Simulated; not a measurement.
Geometry optimisation: input, command and trajectory.

```yaml
crystal:
  lattice:
    - [0.0, 3.0877284121, 3.0877284121]
    - [3.0877284121, 0.0, 3.0877284121]
    - [2.9610523747, 2.9610523747, 0.1266760374]
  atoms:
    - { symbol: Ni, position: [0.5, 0.5, 0.5] }
    - { symbol: Ni, position: [0.2516817937, 0.2516817937, 0.244954619] }
    - { symbol: Ni, position: [0.7483182063, 0.7483182063, 0.755045381] }
    - { symbol: Sn, position: [0.0, 0.0, 0.0] }
basis:
  ecutwfc: 420
kpoints:
  mp_grid: { grid: [16, 16, 16] }
hamiltonian:
  xc: pbe
scf:
  occupations: { method: gaussian, width: 0.1 }
output:
  forces: true
  stress: true
  eigenvalues: true
  write_density: true
  write_potential: true
  elf: true
  volumetric_format: npy
relax:
  adjacent_minimum: "off"
  f_tol: 0.008
  max_steps: 40
  cell: { stress_tol: 0.015, fix: [a, b, gamma] }
```

```bash
dft run input.yaml --threads 1 --pin off --max-ram 2560MiB --backend cpu --events-out ev --progress --plain --runs-dir out
```

Theory: DFT PBE, scalar-relativistic, plane waves, PAW.

Of 5 frames 4 are shown, positions in Å and forces in eV/Å; the SCF threshold varies from step to step. Steps run on the plane waves of an earlier cell, with a Pulay correction in the pressure. The basis is chosen afresh for the last frame, the zero of the energies, and at times for earlier ones too; energy and pressure step there, also at an unchanged geometry. Spin polarisation was left out; whether the Ni atoms would carry moments isn't shown by this run.

```xyz
4
Lattice="0.0000 3.0877 3.0877 3.0877 0.0000 3.0877 2.9611 2.9611 0.1267" Properties=species:S:1:pos:R:3:forces:R:3 pbc="T T T" step=1 free_energy_over_end_meV_per_atom=0.41 pressure_GPa=-6.95
Ni    3.0244    3.0244    3.1511    0.0000    0.0000    0.0000
Ni    1.5024    1.5024    1.5853   -0.0439   -0.0439    0.0439
Ni    4.5463    4.5463    4.7169    0.0439    0.0439   -0.0439
Sn    0.0000    0.0000    0.0000    0.0000    0.0000    0.0000
4
Lattice="0.0000 3.0877 3.0877 3.0877 0.0000 3.0877 2.9667 2.9667 0.1210" Properties=species:S:1:pos:R:3:forces:R:3 pbc="T T T" step=2 free_energy_over_end_meV_per_atom=0.08 pressure_GPa=-7.40
Ni    3.0272    3.0272    3.1482    0.0000    0.0000    0.0000
Ni    1.5009    1.5009    1.5869   -0.0209   -0.0209    0.0209
Ni    4.5536    4.5536    4.7096    0.0209    0.0209   -0.0209
Sn    0.0000    0.0000    0.0000    0.0000    0.0000    0.0000
4
Lattice="0.0000 3.0877 3.0877 3.0877 0.0000 3.0877 2.9688 2.9688 0.1189" Properties=species:S:1:pos:R:3:forces:R:3 pbc="T T T" step=3 free_energy_over_end_meV_per_atom=0.04 pressure_GPa=-7.55
Ni    3.0283    3.0283    3.1472    0.0000    0.0000    0.0000
Ni    1.4993    1.4993    1.5884   -0.0072   -0.0072    0.0072
Ni    4.5572    4.5572    4.7060    0.0072    0.0072   -0.0072
Sn    0.0000    0.0000    0.0000    0.0000    0.0000    0.0000
4
Lattice="0.0000 3.0877 3.0877 3.0877 0.0000 3.0877 2.9680 2.9680 0.1198" Properties=species:S:1:pos:R:3:forces:R:3 pbc="T T T" step=5 free_energy_over_end_meV_per_atom=0.00 pressure_GPa=-7.49
Ni    3.0278    3.0278    3.1476    0.0000    0.0000    0.0000
Ni    1.4978    1.4978    1.5899    0.0002    0.0002   -0.0002
Ni    4.5579    4.5579    4.7053   -0.0002   -0.0002    0.0002
Sn    0.0000    0.0000    0.0000    0.0000    0.0000    0.0000
```

The run took 5.4 min on 1 thread of Arm Neoverse V1, with other jobs on the host, peak memory 0.9 GiB.